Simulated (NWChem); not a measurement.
# C5H6 (SMILES C1=CCC=C1): HF/pcseg-1

What is the electronic atomisation energy of C5H6 at HF/pcseg-1? 

The results are computed with NWChem 7.3.0.

**Measured values to compare with.**

From NIST CCCBDB, for the gas: dipole moment 0.42 D.

The results are compared with them further down.

### 1 The structure to begin with

The species is C5H6 (11 atoms), meant as a singlet with charge 0. As SMILES, `C1=CCC=C1`. The coordinates come from a PBE0-D4/def2-TZVP relaxation.

Bond lengths: C1–C2 1.342 Å, C2–C3 1.493 Å, C3–C4 1.493 Å, C1–C5 1.460 Å, C4–C5 1.342 Å, C1–H6 1.082 Å, C2–H7 1.081 Å, C3–H8 1.098 Å, C3–H9 1.098 Å, C4–H10 1.081 Å, C5–H11 1.082 Å. Some angles: C1–C2–C3 109.1°, C2–C1–C5 109.2°, C2–C3–C4 103.4°, C3–C4–C5 109.1°, C1–C5–C4 109.2°, C1–C2–H7 126.8°, C3–C2–H7 124.1°, C2–C1–H6 126.1°, C5–C1–H6 124.7°, C2–C3–H8 112.0°.

### 2 A single-point energy at HF/pcseg-1

File c5h6.nw:

```
echo
start c5h6
memory total 2200 mb
geometry units angstrom noautosym nocenter noautoz
  C       -1.190900       0.435600      -0.253200
  C       -0.728000       0.015400       0.934400
  C        0.696000      -0.404800       0.781800
  C        0.975900      -0.162000      -0.664000
  C       -0.129400       0.325400      -1.248800
  H       -2.189500       0.800700      -0.455900
  H       -1.275300      -0.023600       1.866100
  H        0.845500      -1.456900       1.058000
  H        1.366100       0.173100       1.432000
  H        1.927600      -0.357200      -1.138600
  H       -0.232600       0.597500      -2.291400
end
basis spherical bse
  * library pcseg-1
end
scf
  singlet
  rhf
  thresh 1e-08
  maxiter 80
  noprint "final vectors analysis"
end
task scf energy
```

Run with:

```sh
$ nwchem c5h6.nw > c5h6.out
```

Log:

```text
[...]
  functions       =   100
[...]
  wavefunction    = RHF
[...]
         Total SCF energy =   -192.738387054586
      One-electron energy =   -570.652102132694
      Two-electron energy =    220.499791352200
 Nuclear repulsion energy =    157.413923725908
        Time for solution =      9.6s
[...]
```

It took 11 s on 1 thread of Intel Xeon 6975P-C (Granite Rapids), shared host; peak memory 0.1 GiB.

### 3 The C atom

File job.nw:

```
start job
title "C hf"
memory stack 880 mb heap 220 mb global 1100 mb

geometry units angstrom noautosym nocenter noautoz
  C      0.000000     0.000000     0.000000
end

basis spherical bse
  * library pcseg-1
end

scf
  triplet
  uhf
  thresh 1e-08
  maxiter 80
  noprint "final vectors analysis"
end

task scf energy
```

Run the same way, it converges to -37.67016 Eh (log not shown).

### 4 The H atom, same level

File mymol.nw:

```
start mymol
title "H energy"
memory total 2200 mb

geometry units angstrom noautosym nocenter noautoz
 H        0.000000       0.000000       0.000000
end

basis spherical bse
 H library pcseg-1
end

scf
 doublet
 uhf
 thresh 1e-08
 maxiter 80
 print low
end

task scf energy
```

Run the same way, it converges to -0.49859 Eh (log not shown).

### 5 Results

Level: HF/pcseg-1.

```
                     quantity          value
       molecule: total energy  -192.73839 Eh
      molecule: dipole moment         0.45 D
         C atom: total energy   -37.67016 Eh
        C atom: dipole moment         0.00 D
                 C atom: ⟨S²⟩          2.005
         H atom: total energy    -0.49859 Eh
                 H atom: ⟨S²⟩          0.750
electronic atomisation energy      37.988 eV
```

Taking the molecule apart into free atoms costs 37.99 eV (3665 kJ/mol), before zero-point energy and without spin-orbit coupling. Hartree–Fock lacks the correlation of the bonding pairs, which as a rule makes this value much too low; in minimal bases other errors can mask that. At HF/pcseg-1: Experiment gives 0.42 D for the dipole moment (NIST CCCBDB), so the computed value is 0.03 D (7 %) too high.
